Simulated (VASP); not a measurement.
A run of VASP 6.6.1:

INCAR

```
PREC     = Accurate       # precision mode
ENCUT    = 520            # plane-wave cutoff, eV
EDIFF    = 1E-7           # SCF threshold, eV
ISMEAR   = 0              # smearing method
SIGMA    = 0.1            # smearing width, eV
LREAL    = False          # projectors in reciprocal space
LASPH    = True           # aspherical terms in the spheres
NELM     = 100            # most SCF steps
ALGO     = Fast           # electronic algorithm
ISIF     = 2              # what is computed and relaxed
LWAVE    = False          # write WAVECAR
LCHARG   = True           # write CHGCAR
GGA      = PE             # functional
LELF     = True           # ELF
LVHAR    = True         
NBANDS   = 45             # bands
```

KPOINTS

```
Automatic mesh
0
Gamma
  4 4 2
```

Contents of POSCAR:

```
Al6Ru
1.0
    3.7297720000     -3.2601280000      0.0000000000
    3.7297720000      3.2601280000      0.0000000000
    0.0000000000      0.0000000000      8.9130050000
Al Ru
12 2
Direct
    0.3190150000      0.3190150000      0.0000000000
    0.6809850000      0.6809850000      0.5000000000
    0.6809850000      0.6809850000      0.0000000000
    0.3190150000      0.3190150000      0.5000000000
    0.8571990000      0.1428010000      0.0984100000
    0.1428010000      0.8571990000      0.5984100000
    0.8571990000      0.1428010000      0.4015900000
    0.1428010000      0.8571990000      0.9015900000
    0.0210460000      0.6172270000      0.2500000000
    0.9789540000      0.3827730000      0.7500000000
    0.3827730000      0.9789540000      0.2500000000
    0.6172270000      0.0210460000      0.7500000000
    0.5350270000      0.4649730000      0.2500000000
    0.4649730000      0.5350270000      0.7500000000
```

Potentials or basis: VASP PAW PBE potentials, release 64 (Al, Ru_pv).

The run is started by

```console
$ cat potpaw_PBE.64/Al/POTCAR potpaw_PBE.64/Ru_pv/POTCAR > POTCAR
$ mpirun -np 1 vasp_std > vasp.out
```

Hardware: 1 thread of Intel(R) Xeon(R) 6975P-C (Granite Rapids), with other jobs on the host.

Question: Estimate the wall time of this run.

Answer: Wall time 87 s on 1 thread of Intel(R) Xeon(R) 6975P-C (Granite Rapids) (shared host), peak memory 0.38 GiB. Counts: scf iterations 18, k points 14.
